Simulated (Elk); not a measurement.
An Elk run on YbPd with settings drawn from a wide range, so not all are converged; totals and levels move with the basis, and no second program has checked them. Theory: DFT, revPBE, all-electron APW+lo, Dirac cores, scalar-relativistic bands (Elk 11.2.3 with local patches). Elk's input is in atomic units.

Command: `OMP_NUM_THREADS=1 elk` The run took 110 s on 1 thread of Arm Neoverse N1, on a shared host, peak memory 0.06 GiB.

```
tasks
  0
  110
  115

xctype
  21

rgkmax
  5.5

gmaxvr
  14

lmaxapw
  8

lmaxo
  6

lmaxi
  4

nrmtscf
  1.5

nempty
  6

epspot
  1e-07

epsengy
  1e-05

maxscl
  60

swidth
  0.004

stype
  3

lradstp
  4

mixtype
  1

hmaxvr
  4

nxlo
  2

tforce
  .false.

lorbcnd
  .true.

sppath
  './'

avec
  6.52492195215 0.00000000000 0.00000000000
  0.00000000000 6.52492195215 0.00000000000
  0.00000000000 0.00000000000 6.52492195215

atoms
  2
  'Yb.in'
  1
  0.500000000000 0.500000000000 0.500000000000   0.000 0.000 0.000
  'Pd.in'
  1
  0.000000000000 0.000000000000 0.000000000000   0.000 0.000 0.000

ngridk
  8 8 8
```

Muffin-tin radii in the species files: Pd 2.01, Yb 2.16 bohr.

Structure from Materials Project entry mp-2547 (possibly hypothetical), not relaxed further.

Problem. What does the run give?

Solution. It did not converge (60 SCF iterations).
```
Warning(gndstate): failed to reach self-consistency after 60 loops
```
